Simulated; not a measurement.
**Competing spin states in NbFeO4**

```
Nb Fe O
1.0
     4.63700    0.00000    0.00000
     0.00000    5.60700    0.00000
    -0.00523    0.00000    4.99200
Nb Fe O
2 2 8
Direct
  0.00000 0.81760 0.25000
  0.00000 0.18240 0.75000
  0.50000 0.33130 0.25000
  0.50000 0.66870 0.75000
  0.76700 0.88400 0.91900
  0.23300 0.88400 0.58100
  0.23300 0.11600 0.08100
  0.76700 0.11600 0.41900
  0.73800 0.61600 0.41800
  0.26200 0.61600 0.08200
  0.26200 0.38400 0.58200
  0.73800 0.38400 0.91800
```

Computed with plane-wave PAW DFT: PBE, 420 eV cutoff, 5×4×5 Γ-centred mesh, fermi-dirac occupations of width 0.050 eV. The atoms are fixed and numbered as listed; spin is collinear, without spin-orbit coupling.

Different starts of the self-consistent cycle ended in different solutions. Their moments in μB:

```csv
state,Fe3,Fe4,other atoms together,size of the net moment a cell
A,3.69,3.69,1.47,10.00
B,3.63,-3.63,0.00,0.00
C,0.00,0.00,0.00,0.00
```

Site moments are taken in small spheres that don't touch (radius about 0.4 of the atom's shortest bond), so those of the magnetic atoms read low, and they needn't add up to the net moment. State C was run without spin polarisation.

Question: What is the order in energy at zero smearing?

Answer: State B (antiparallel, compensated) is lowest; A (parallel moments) lies 10.3 meV above it, C (without moments) lies 180 meV above it, all counted an atom of the cell.

Question: Compare the parallel order A with the antiparallel order B.

Answer: Between A and B the moments keep their size (3.69 against 3.63 μB in the mean), so the difference mostly measures the exchange between the flipped sites: the antiparallel order gains 62 meV for each Fe atom. The nearest flipped pair stands 3.13 Å apart. Flipped pairs are linked through O; the widest Fe–O–Fe angle among the nearer links is 99°, at 3.13 Å between the metal atoms.

Question: How much does the cell gain by forming moments?

Answer: 180 meV an atom of the cell, or 1080 meV for each Fe atom, against state C, which has none. A run without spin would miss this and give wrong energies and forces. That state isn't the paramagnet, which keeps its moments, so this is no ordering energy.

The cell is that of a Crystallography Open Database entry, unchanged.

Caveats: only orders that fit this cell and collinear spins were tried, so the true order may need a larger cell or canted moments; atoms and cell are not relaxed, and each state would relax in its own way; semilocal functionals without U often misplace the states of 3d oxides, halides and chalcogenides; the k mesh is coarse, so differences of a few meV are uncertain where a state is a metal; at this level the entry's cell stands at +6 GPa (positive in compression); one start a pattern, so a lower state of the same pattern may exist; the atoms stand off equilibrium, with forces up to 0.7 eV/Å.
